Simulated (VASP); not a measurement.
Runs of VASP 6.6.1 on CaCl2. It takes space group P4_2/mnm (No. 136, tetragonal). Conventional cell: a = 6.405 Å, b = 6.405 Å, c = 4.184 Å, α = 90.00°, β = 90.00°, γ = 90.00°. Around Ca (site symmetry mmm) lie 6 Cl at 2.75 Å. Around Cl (site symmetry m2m) lie 3 Ca at 2.75 Å. The cell comes from a database or a generator and needn't be the stable form of this composition.

```tsv
level	gap on the mesh (eV)	pressure (GPa)	relaxed volume (Å³/atom)	largest force (eV/Å)
BLYP	5.25	0.0	30.28	-
BLYP+D3(BJ)	5.31	0.0	(a)	0.01
BLYP+D4	5.30	0.0	(b)	-
BLYP+D3	5.30	0.0	28.38	0.01
```

Alike in all rows: task relaxation of cell and atoms; potentials or basis VASP PAW PBE potentials, release 64 (Ca_sv, Cl); no spin polarisation; cell relaxed; k mesh 3 × 3 × 5; cutoff (eV) 600; smearing fermi-dirac 0.05 eV.

Q: Fill in the values left out.

A: (a) 27.81; (b) 28.28.

Caveats: the PAW data sets were made with another functional, which shifts forces and pressure a little; an odd mesh through Γ misses points on the zone boundary, where band edges often lie.

Wall time of the runs with 6 atoms in the input: BLYP+D3 cell relaxation, 3.9 min; BLYP+D3(BJ) cell relaxation, 3.9 min; BLYP cell relaxation, 4.2 min; BLYP+D4 cell relaxation, 4.4 min. They ran on one MPI rank of Intel Xeon Platinum 8488C (Sapphire Rapids). This isn't a like-for-like benchmark. The hosts were shared with other jobs.
